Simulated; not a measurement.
Theory: DFT PBE, scalar-relativistic, plane waves, PAW.

Settings: cutoff 420 eV, Γ-centred mesh 8×8×4 on the computed 6-atom cell, Gaussian smearing of 0.10 eV; no spin polarisation.

Structure with the computed forces (eV/Å) in the last three columns:

```xyz
6
Lattice="4.5920 -0.0116 0.0000 -2.3061 3.9093 0.0000 0.0000 0.0000 8.3125" Properties=species:S:1:pos:R:3:forces:R:3 pbc="T T T" pressure_GPa=2.16
Sr   -0.0307    0.0342    0.0345    0.0940   -0.1320   -0.2330
Sr   -0.0307    0.0342    4.1217    0.0940   -0.1320    0.2330
Ag    0.1119    2.6588    6.2344   -0.6100   -0.7920    0.0000
Ag    2.3224    1.3511    2.0781   -0.0800   -0.3990    0.0000
As    0.0257    2.5341    2.0781   -0.0950    0.5100    0.0000
As    2.1732    1.1830    6.2344    0.5980    0.9450    0.0000
```

Stress tensor (GPa, compression positive):

```
 1.13 -0.41  0.00
-0.41  3.55  0.00
 0.00  0.00  1.80
```

Run time: the PBE single point behind this (6 atoms in its input) needed 59 s (wall time) on one thread (processor not recorded). The program was a development build.
